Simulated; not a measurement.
Crystal: YN.

```
Y N
1.0
     0.00000    2.64799    2.64799
     2.64799    0.00000    2.64799
     2.64799    2.64799    0.00000
Y N
1 1
Direct
  0.00000 0.00000 0.00000
  0.25000 0.25000 0.25000
```

The cell comes from a database or a generator and needn't be the stable form of this composition.

Base run:

```yaml
Program: an electronic-structure code
Functional: r2SCAN
Potentials_or_basis: all-electron LAPW, scalar-relativistic
Cutoff: 274 eV
Density_cutoff: 1094 eV
Basis_error_allowed: 0.001 eV/atom
k_mesh: 9 × 9 × 9
Occupations: fermi-dirac, width 0.05 eV
Spin: no spin polarisation
```

Its results: band gap on the k mesh 2.54 eV, indirect (least direct gap 2.70 eV); pressure -1.9 GPa.

**Question.** The run is repeated on the same cell with these changes: functional from r2SCAN to LDA. What comes out?

**Answer.** Band gap on the k mesh 2.02 eV, indirect (least direct gap 2.22 eV); pressure -7.1 GPa.

r2SCAN gives the wider gap, since meta-GGAs in the generalised Kohn-Sham scheme recover part of the derivative discontinuity.

A k mesh can miss the band edges.

Not every run made on this cell is shown here.

Wall time of the runs with 2 atoms in the input: LDA band structure, 9.6 s; r2SCAN band structure, 11 s. They ran on one thread of Intel Xeon 6975P-C (Granite Rapids). Each time covers all that its run computed. The hosts were shared, so the times are rough. The program was a development build.
